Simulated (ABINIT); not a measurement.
AlCu in ABINIT: the effect of functional

The system is AlCu.

```xyz
2
Lattice="2.9975 0.0000 0.0000 0.0000 2.9975 0.0000 0.0000 0.0000 2.9975" Properties=species:S:1:pos:R:3 pbc="T T T"
Cu    1.4988    1.4988    1.4988
Al    0.0000    0.0000    0.0000
```

The cell comes from a database or a generator and needn't be the stable form of this composition.

Alike in all runs:

| Property | Result |
| --- | --- |
| Program | ABINIT 10.8.3 (patched build) |
| Task | single point |
| Potentials or basis | JTH PAW PBE v2.0 |
| Cutoff | 844 eV |
| k mesh | 9 × 9 × 9 |
| Occupations | fermi-dirac, width 0.05 eV |
| Spin | no spin polarisation |

```tsv
functional	pressure (GPa)
PBE	-0.8
LDA	?
PBEsol	-4.7
RPBE	1.7
BLYP	4.6
AM05	-5.0
r2SCAN	-4.6
SCAN	-6.9
revPBE	1.0
PW91	-0.7
WC	-4.2
```

Q: What does the run with functional LDA give?

A: Pressure -7.6 GPa.

Caveats: the PAW data sets were made with another functional, which shifts forces and pressure a little (some runs).

Timing: 11 timed runs behind this (inputs of 2 atoms) took 24 to 83 s of wall time each (median 28 s), on one thread of Arm Neoverse V2. Among them: LDA single point, 24 s; r2SCAN single point, 83 s. This isn't a like-for-like benchmark. The hosts were shared with other jobs, which can slow a run.
